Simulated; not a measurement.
This GePd structure is the end of a relaxation. The cell was found from a structure generator's guess, not taken from experiment.

All numbers below come from an electronic-structure code, DFT PBE, scalar-relativistic, plane waves, PAW. Cutoff 420 eV, Γ-centred mesh, Gaussian smearing, no spin polarisation.

```xyz
2
Lattice="2.8821 0.0000 0.0000 -1.4411 2.4960 0.0000 0.0000 0.0000 4.9118" Properties=species:S:1:pos:R:3 pbc="T T T"
Ge    0.0000    0.0000    0.0000
Pd    0.0000    0.0000    2.4559
```

Formation energies are uncorrected and refer to the elements' standard structures at the same level.

(1) What space group does it have?

(2) How far does it lie from the elements in energy?

(3) Is it a metal?

## Answers

(1) P6/mmm (No. 191). Conventional cell: a = 2.882 Å, c = 4.912 Å. Ge has 2 Pd at 2.46 Å and 6 Ge at 2.88 Å; Pd has 2 Ge at 2.46 Å and 6 Pd at 2.88 Å.

(2) −0.02 eV/atom. The formation energy is too near zero to say whether this cell lies below the elements.

(3) Yes, bands cross the Fermi level on the 24×24×12 mesh.

The last run used a 24×24×12 mesh (in the run's order of axes) for its 2-atom cell and Gaussian smearing of 0.10 eV. The k mesh leaves some 4 meV/atom of noise in the energy of each metallic cell. A structure relaxed within its symmetry needn't be a true minimum. Another cell of GePd relaxed alike, in Pnma (a cell as deposited in COD), lies 0.44 eV/atom lower, so this cell isn't the stable form at this level.

Wall times, where recorded: PBE single point (2 runs, 2 atoms), 1.5 to 4.3 s each; PBE cell relaxation (3 runs, 2 to 8 atoms), 7.8 s to 4.5 min each. They ran on one thread of Intel Xeon Platinum 8259CL (Skylake/Cascade Lake). Launch command: `dft run input.yaml --threads 1 --pin off --max-ram 2560MiB --backend cpu --events-out ev --progress --plain --runs-dir out`. This isn't a like-for-like benchmark. The hosts were shared, and the program was a development build.
